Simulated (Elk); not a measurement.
GeSe under changes of volume

One of the cells (22.594 Å³/atom); the others are scaled copies at fixed shape and fractional positions:

```
Se Ge
1.0
     0.00000    2.82705    2.82705
     2.82705    0.00000    2.82705
     2.82705    2.82705    0.00000
Se Ge
1 1
Direct
  0.50000 0.50000 0.50000
  0.00000 0.00000 0.00000
```

Measurements of this composition are mostly on another form, of space group No. 62.

| Property | Result |
| --- | --- |
| Program | Elk 11.2.3 (patched build) |
| Functional | PBE |
| Potentials or basis | APW+lo with extra local orbitals |
| rgkmax | 8 |
| k mesh | 8 × 8 × 8 |
| Occupations | fermi-dirac, width 0.05 eV |
| Spin | no spin polarisation |

```tsv
volume (Å³/atom)	energy over the lowest point (meV/atom)	gap on the mesh (eV)
20.822	31.55	0.36
21.265	17.68	0.28
21.708	8.15	0.21
22.594	0.00	0.07
23.037	1.15	0.01
23.481	?	?
```

Question: What does the run at 23.481 Å³/atom give?

Answer: Energy over the lowest point 4.71 meV/atom; gap on the mesh 0.05 eV.

Worked out: A Birch-Murnaghan fit of order 3 (a polynomial in V^(-2/3)) to the other rows has its minimum at 22.66 Å³/atom with B0 = V·E''(V) = 61 GPa (rough, since the energies scatter). It gives 5.35 meV/atom at 23.481 Å³/atom, against the run's 4.71.

Energies are extrapolated to zero smearing.

Caveats: some core charge leaks from the spheres.

A mesh can miss the band edges. Spin-orbit coupling on Ge, Se is left out.

Time and hardware: 6 timed runs behind this (PBE equation of state; inputs of 2 atoms) took 12 to 14 s of wall time each (median 13 s), on 4 threads of Intel Xeon Platinum 8375C (Ice Lake). Launch command: `OMP_NUM_THREADS=4 elk`. The hosts were shared with other jobs, which can slow a run.
